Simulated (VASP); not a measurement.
# SiO₂: electron localisation function

SiO₂, P3_221 (no. 154), 9 atoms in the cell. PBE, electron localisation function; PAW potentials Si, O (PBE set).

## Input

INCAR:
```
SYSTEM = SiO2
ALGO = Normal
EDIFF = 1E-7
ENCUT = 750
GGA = PE
ISMEAR = 0
LASPH = .TRUE.
LCHARG = .FALSE.
LELF = .TRUE.
LREAL = .FALSE.
LWAVE = .FALSE.
NBANDS = 34
NELM = 120
NPAR = 1
PREC = Accurate
SIGMA = 0.02
```

KPOINTS:
```
Automatic mesh
0
Gamma
  9 9 7
  0 0 0
```

POSCAR:
```
SiO2
1.0
    4.9165578074      0.0000000000      0.0000000000
   -2.4582789037      4.2578639604      0.0000000000
    0.0000000000      0.0000000000      5.4316252501
Si O
3 6
Direct
    0.4687982300      0.0000000000      0.6666666667
    0.5312017700      0.5312017700      0.0000000000
    0.0000000000      0.4687982300      0.3333333333
    0.7314397900      0.1445383600      0.4521804000
    0.8554616400      0.5869014300      0.1188470667
    0.4130985700      0.2685602100      0.7855137333
    0.2685602100      0.4130985700      0.2144862667
    0.5869014300      0.8554616400      0.8811529333
    0.1445383600      0.7314397900      0.5478196000
```

Commands:
```
cat potpaw_PBE.64/Si/POTCAR potpaw_PBE.64/O/POTCAR > POTCAR
mpirun -np 4 vasp_std > vasp.out
```

## Result

- Largest ELF farther than 0.7 Å from a nucleus: 0.863

ELF midway between the nearest atoms of each pair of elements:

| Atoms | Distance (Å) | ELF |
|---|---|---|
| Si-O | 1.611 | 0.844 |

ELF along the shortest bond, outside the cores:

| Distance from the first atom (Å) | ELF |
|---|---|
| 0.48 | 0.530 |
| 0.56 | 0.669 |
| 0.64 | 0.768 |
| 0.72 | 0.819 |
| 0.81 | 0.844 |
| 0.89 | 0.857 |
| 0.97 | 0.854 |
| 1.05 | 0.834 |
| 1.13 | 0.796 |

VASP 6.6.1 took 63 s on 4 cores (Intel Xeon 6975P-C (Granite Rapids)), a shared host.
